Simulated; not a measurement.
## Deforming YS

```yaml
crystal:
  lattice:
    - [0.00000, 2.74365, 2.74365]
    - [2.74365, 0.00000, 2.74365]
    - [2.74365, 2.74365, 0.00000]
  atoms:
    - { symbol: Y, position: [0.50000, 0.50000, 0.50000] }
    - { symbol: S, position: [0.00000, 0.00000, 0.00000] }
```

Atom numbers follow the list: Y1, S2.

The cell is COD entry 1539528, as deposited and not checked against the literature; nothing was relaxed.

Spin polarisation is left out, and whether a magnetic state lies lower isn't shown here.

All numbers below come from an electronic-structure code, DFT, PBE, all-electron LAPW, scalar-relativistic.

Numerical set-up: a Γ-centred 8×8×8 k mesh, Fermi–Dirac smearing of 0.01 eV, basis error target 0.25 meV/atom, no spin polarisation.

The unchanged cell is at 2.37 GPa, so energy changes include a term −P ΔV where the volume moves.

In a metal, stresses and small energies carry noise from the k mesh.

x, y and z are the Cartesian axes of the cell as listed; fractional coordinates follow a strain, and an engineering shear is twice the off-diagonal strain component.

One change gave: energy change +28 meV/atom; stress change (xx, yy, zz, yz, xz, xy) 6.45, 6.45, 1.16, 0.00, 0.00, 0.00 GPa, compression positive. Which change was it?
A. x and y strained by -2 %, z held
B. atom 2 (S) moved by (0.0800, 0.0000, 0.0000) Å
C. z strained by +2 % at fixed volume

A. For z strained by +2 % at fixed volume: energy change +8 meV/atom; stress change (xx, yy, zz, yz, xz, xy) 2.41, 2.41, -4.17, 0.00, 0.00, 0.00 GPa, compression positive. For atom 2 (S) moved by (0.0800, 0.0000, 0.0000) Å: energy change +12 meV/atom; stress change (xx, yy, zz, yz, xz, xy) 0.99, -0.06, -0.06, 0.00, 0.00, 0.00 GPa, compression positive; change of the force on S2 (-0.615, 0.000, 0.000) eV/Å.

What force constant does this one finite step give for S2 along its displacement (all its periodic images move with it)?

k = −ΔF·u/|u|² = 7.69 eV/Å², so the force pulls the atom back.

Timing: 4 timed runs behind this (inputs of 2 atoms) needed 4.5 to 14 s of wall time each, on one thread (processor not recorded). Launch command of the longest: `dft run input.yaml --threads 1 --pin off --max-ram 2048MiB --backend cpu --events-out ev --progress --plain --runs-dir out`. The program was a development build.
